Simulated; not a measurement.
**NbB2 under changes of volume**

One of the cells (9.089 Å³/atom); the others are scaled copies at fixed shape and fractional positions:

```
Nb B
1.0
     3.08600    0.00000    0.00000
    -1.54300    2.67255    0.00000
     0.00000    0.00000    3.30600
Nb B
1 2
Direct
  0.00000 0.00000 0.00000
  0.66667 0.33333 0.50000
  0.33333 0.66667 0.50000
```

```yaml
Program: an electronic-structure code
Functional: PBE
Potentials_or_basis: built-in PAW polarizable
Cutoff: "420 eV (not typed: the program's choice for these potentials)"
k_mesh: 10 × 10 × 8
Occupations: fermi-dirac, width 0.05 eV
Spin: no spin polarisation
```

```csv
volume (Å³/atom),energy over the lowest point (meV/atom),pressure (GPa)
8.543,60.67,28.2
8.725,?,?
8.907,14.61,12.9
9.089,3.75,6.4
9.271,0.00,0.4
9.452,2.69,-5.0
9.634,11.24,-9.9
```

Problem. What does the run at 8.725 Å³/atom give?

Solution. Energy over the lowest point 33.32 meV/atom; pressure 20.2 GPa.

Worked out: A Birch-Murnaghan fit of order 3 (a polynomial in V^(-2/3)) to the other rows has its minimum at 9.28 Å³/atom with B0 = V·E''(V) = 288 GPa and B' = 3.9 at fixed shape and positions, which overstates the stiffness. It gives 33.32 meV/atom at 8.725 Å³/atom, against the run's 33.32, and -dE/dV = 20.1 GPa, against 20.2.

Energies are extrapolated to zero smearing.

Timing: 7 timed runs behind this (PBE single point; inputs of 3 atoms) took 1.1 to 1.2 s of wall time each (median 1.1 s), on 2 threads of Arm Neoverse V1. Launch command: `dft run input.yaml --threads 2 --pin off --max-ram 5120MiB --backend cpu --events-out ev --progress --plain --runs-dir out`. The hosts were shared, so the times are rough. The program was a development build.
